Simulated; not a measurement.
## Run record: NbCr2

The cell (6 atoms) is NbCr2 as an experimental structure (space group Fd-3m). Source: COD entry 1524739, which need not be the ambient phase.

Computed with DFT, PBE, PAW, plane waves, scalar-relativistic.

Input:

```yaml
crystal:
  lattice:
    - [0.0, 3.487, 3.487]
    - [3.487, 0.0, 3.487]
    - [3.487, 3.487, 0.0]
  atoms:
    - { symbol: Nb, position: [0.5, 0.5, 0.5], spin: 0.075 }
    - { symbol: Nb, position: [0.75, 0.75, 0.75], spin: 0.075 }
    - { symbol: Cr, position: [0.125, 0.125, 0.125], spin: 0.225 }
    - { symbol: Cr, position: [0.625, 0.125, 0.125], spin: 0.225 }
    - { symbol: Cr, position: [0.125, 0.125, 0.625], spin: 0.225 }
    - { symbol: Cr, position: [0.125, 0.625, 0.125], spin: 0.225 }
magnetization:
  spin_polarized: true
  initial_magnetization: 1.05
  spin_locking: { lock_magnetization: hard }
hamiltonian:
  xc: pbe
  pseudopotentials: { kind: paw }
basis:
  ecutwfc: 420
kpoints:
  mp_grid: { grid: [6, 6, 6] }
scf:
  occupations: { method: fermi_dirac, width: 0.1 }
  lower_state_search: "off"
  max_iter: 150
output:
  forces: true
  stress: true
```

What the program printed (shortened):

```
Warning: output.stress: scf.convergence.dr2_threshold = 1e-7 eV (the SCF's general default) is looser than the 6e-10 eV advised for a printed stress (1e-10 eV for each atom of the cell: 6). [...]
Pseudopotentials: kind: paw
Pseudopotential: Nb, paw, valence charge 13, recommended cutoff 420 eV (normal), Nb.paw
Pseudopotential: Cr, paw, valence charge 14, recommended cutoff 420 eV (normal), Cr.paw
Functional definition: PBE
Crystal: 6 atoms, lattice volume = 84.798 Å³
Basis set: ecut = 420 eV, 1639 PW (Γ), exchange–correlation on 72×72×72 points (8 copies of the dense FFT grid, shifted against one another)
Bands: 50, of which v1, the nominal top of the filled ones, is band 41 counted from 1 (40 counted from 0)
Symmetry: 48 space group operations
Space group: Fd-3m (ITA 227), of the structure as read, at distance tolerance 4.4e-5 Å
Magnetic group: BNS 227.128 (UNI 1630), of the structure as read, at distance tolerance 4.4e-5 Å
k-points: 16 of 216
Non-local potential: Nb, projectors of the file, l = 0: 3, l = 1: 2, l = 2: 2, l = 3: 1
Non-local potential: Cr, projectors of the file, l = 0: 3, l = 1: 2, l = 2: 3, l = 3: 1
Initial density: superposition of atomic densities (chi_scale 0.1, normalization cell)
Starting moments: Σ|m| = 1.05 μB on 6 of 6 sites
Initial wavefunctions: pseudopotential atomic-orbital guess
Functional: x = pbe(κ = 0.804, μ = 0.2195149727645171), c = pbe(β = 0.06672455060314922)
SCF iter   1: F=—  HF=-22623.931787 eV  |F-HF|=—  |Δ(HF+E_count)|=         —  Δρ=1.10e-1 (↑1.10e-1 ↓1.02e-1)  dr2=3.42e1  dr2_m=1.96e-2  M=1.050 μB ∫|m|=1.050 μB  β_m=0.30  ethr=3.10e-3  ⟨swp⟩=4.6  Hψ=5141  notcnv=0
preconditioner: auto → Kerker (q_TF=auto, 2.713 Å⁻¹)  [metal: Δε(μ)=0.086 eV  Ē_g=4.073 eV  σ=0.100 eV  W_gap=0.21  n_scr=26 (ndim 8)  ℏωp=23.5 eV  f_vac=0.000  D(μ)=5.14/eV (n_scr^D=58)]
spin=Collinear: Kerker preconditioning applied to the charge; magnetization (m = ρ↑ − ρ↓) channel mixes plain (no charge-response kernel on spin).
SCF iter   2: F=—  HF=-22618.233869 eV  |F-HF|=—  |Δ(HF+E_count)|=    5.70e0  Δρ=4.38e-2 (↑4.38e-2 ↓4.20e-2)  dr2=8.20e0  dr2_m=2.64e-3  M=1.050 μB ∫|m|=1.050 μB  β_m=0.35  ethr=3.10e-3  ⟨swp⟩=3.0  Hψ=3607  notcnv=0
SCF iter   3: F=—  HF=-22616.821914 eV  |F-HF|=—  |Δ(HF+E_count)|=    1.41e0  Δρ=2.97e-2 (↑2.97e-2 ↓2.89e-2)  dr2=3.49e0  dr2_m=1.18e-3  M=1.050 μB ∫|m|=1.050 μB  β_m=0.67  ethr=3.10e-3  ⟨swp⟩=2.2  Hψ=2404  notcnv=0
SCF iter   4: F=—  HF=-22615.816802 eV  |F-HF|=—  |Δ(HF+E_count)|=    1.01e0  Δρ=4.48e-3 (↑4.47e-3 ↓4.48e-3)  dr2=6.05e-2  dr2_m=1.00e-4  M=1.050 μB ∫|m|=1.050 μB  β_m=0.84  ethr=3.10e-3  ⟨swp⟩=2.3  Hψ=2835  notcnv=0
SCF iter   5: F=—  HF=-22615.831195 eV  |F-HF|=—  |Δ(HF+E_count)|=   1.44e-2  Δρ=4.20e-3 (↑4.20e-3 ↓3.66e-3)  dr2=9.60e-2  dr2_m=6.41e-5  M=1.050 μB ∫|m|=1.050 μB  β_m=0.84  ethr=7.38e-5  ⟨swp⟩=2.2  Hψ=2684  notcnv=0
SCF iter   6: F=—  HF=-22615.823872 eV  |F-HF|=—  |Δ(HF+E_count)|=   7.32e-3  Δρ=4.55e-4 (↑4.18e-4 ↓4.55e-4)  dr2=1.39e-3  dr2_m=2.01e-6  M=1.050 μB ∫|m|=1.050 μB  β_m=0.84  ethr=7.38e-5  ⟨swp⟩=2.0  Hψ=2045  notcnv=0
SCF iter   7: F=—  HF=-22615.823787 eV  |F-HF|=—  |Δ(HF+E_count)|=   8.43e-5  Δρ=2.11e-4 (↑1.68e-4 ↓2.11e-4)  dr2=1.91e-4  dr2_m=5.54e-7  M=1.050 μB ∫|m|=1.050 μB  β_m=0.92  ethr=1.70e-6  ⟨swp⟩=2.2  Hψ=2116  notcnv=0
SCF iter   8: F=—  HF=-22615.823779 eV  |F-HF|=—  |Δ(HF+E_count)|=   8.03e-6  Δρ=4.15e-5 (↑4.15e-5 ↓1.39e-5)  dr2=2.98e-6  dr2_m=1.72e-7  M=1.050 μB ∫|m|=1.050 μB  β_m=0.96  ethr=2.33e-7  ⟨swp⟩=1.9  Hψ=1912  notcnv=0
SCF iter   9: F=—  HF=-22615.823757 eV  |F-HF|=—  |Δ(HF+E_count)|=   2.27e-5  Δρ=7.80e-6 (↑6.93e-6 ↓7.80e-6)  dr2=2.63e-8  dr2_m=3.11e-8  M=1.050 μB ∫|m|=1.050 μB  β_m=0.98  ethr=1.22e-10  ⟨swp⟩=2.8  Hψ=5162  notcnv=0
iter 10 did not close the SCF: its close was put off for a magnetic moment that had not settled (scf_convergence_deferred on its scf_iter line)
SCF iter  10: F=-22615.823757 eV  HF=-22615.823757 eV  |F-HF|=9.24e-9  |Δ(HF+E_count)|=   1.76e-8  Δρ=3.41e-6 (↑3.41e-6 ↓2.63e-6)  dr2=1.09e-8  dr2_m=4.88e-9  M=1.050 μB ∫|m|=1.050 μB  β_m=0.97  ethr=3.20e-11  ⟨swp⟩=1.2  Hψ=4775  notcnv=0
SCF iter  11: F=-22615.823757 eV  HF=-22615.823757 eV  |F-HF|=5.29e-9  |Δ(HF+E_count)|=   1.52e-9  Δρ=1.61e-6 (↑1.61e-6 ↓3.56e-7)  dr2=5.30e-9  dr2_m=3.76e-10  M=1.050 μB ∫|m|=1.050 μB  ethr=1.33e-11  ⟨swp⟩=1.0  Hψ=4624  notcnv=0
SCF 1 converged in 11 iterations: F = -22615.823757 eV  dr2 = 5.30e-9
  greatest PAW one-centre occupation: 1.000 electrons in one spin orbital (limit 2), on the Cr atom at site 5 (counted from 0), in its partial waves of l = 0
SCF converged after 11 iterations
Stability checked in part: among states of this total moment the steps that led to this state did not find it unstable. No probe was made; neither looks for a lower state of another moment (fixed_total_moment; see scf.lower_state_search)
Magnetization: 1.0500 μB (41.5250 up, 40.4750 down)
Absolute magnetization: 1.0500 μB (∫|ρ↑−ρ↓|, with the PAW one-centre terms)
Spin contamination: 0.0046 ħ² per cell (⟨S²⟩ above its minimum at these occupations)
Per-site moments (μB) at R_I (Å): [(0.0490, 1.1926), (0.0490, 1.1926), (0.2044, 1.0170), (0.2044, 1.0170), (0.2044, 1.0170), (0.2044, 1.0170)]
Free energy (F): -22615.823757 eV
Harris-Foulkes:  -22615.823757 eV  (|F-HF|=5.29e-9)
Internal energy: -22615.610170 eV  (E = F + TS)
E sigma→0 (E₀):  -22615.716963 eV
Entropy (-TS):   -0.213587 eV (-35.598 meV/atom)
Fermi energy:    18.110166 (↑ 18.189946, ↓ 18.030387) eV
--- Per-component energies (eV) ---
  E_band       = -778.285775
  E_kinetic    = 2156.921698
  E_local      = -6775.772301  (includes V_loc(G=0)·N_el)
  E_nonlocal   = 550.212058
  E_hartree    = 2800.119599
  E_xc         = -910.584558
  E_vxc        = -1139.611894  (∫ρ·V_xc dr)
  E_paw        = -10924.566359  (= ΣΔE_a)
  E_vpaw       = -1170.271749  (= ΣTr[D̂ρ^β])
  E_aug_tail   = 0.001570  (compensation charges beyond the density's cutoff)
  E_ewald      = -9511.941876
  E_smearing   = -0.213587  (= −TS)
  E_closure    = 0.000000  (closes the sum)
  Σ components = -22615.823757   (vs F -22615.823757, Δ=0.00e0)
--- Forces (eV/Å), atoms counted from 1 ---
  atom   1  Nb    -0.00000000    -0.00000000    -0.00000000
  atom   2  Nb     0.00000000    -0.00000000     0.00000000
  atom   3  Cr     0.00000000    -0.00000000     0.00000000
  atom   4  Cr     0.00000000    -0.00000000     0.00000000
  atom   5  Cr     0.00000000    -0.00000000     0.00000000
  atom   6  Cr     0.00000000     0.00000000     0.00000000
  max |Σ_I F_I| component: 5.78e-18 eV/Å
--- Stress (GPa, compression-positive) ---
       -2.440418       0.000000      -0.000000
        0.000000      -2.440418      -0.000000
        0.000000       0.000000      -2.440418
  P = ⅓ Tr σ = -2.4404 GPa (-24.404 kbar)
```

For a metal this mesh leaves errors of several meV/atom.

The run took 4.6 s on 2 threads of x86-64 server CPU (shared host), peak memory 0.5 GiB.
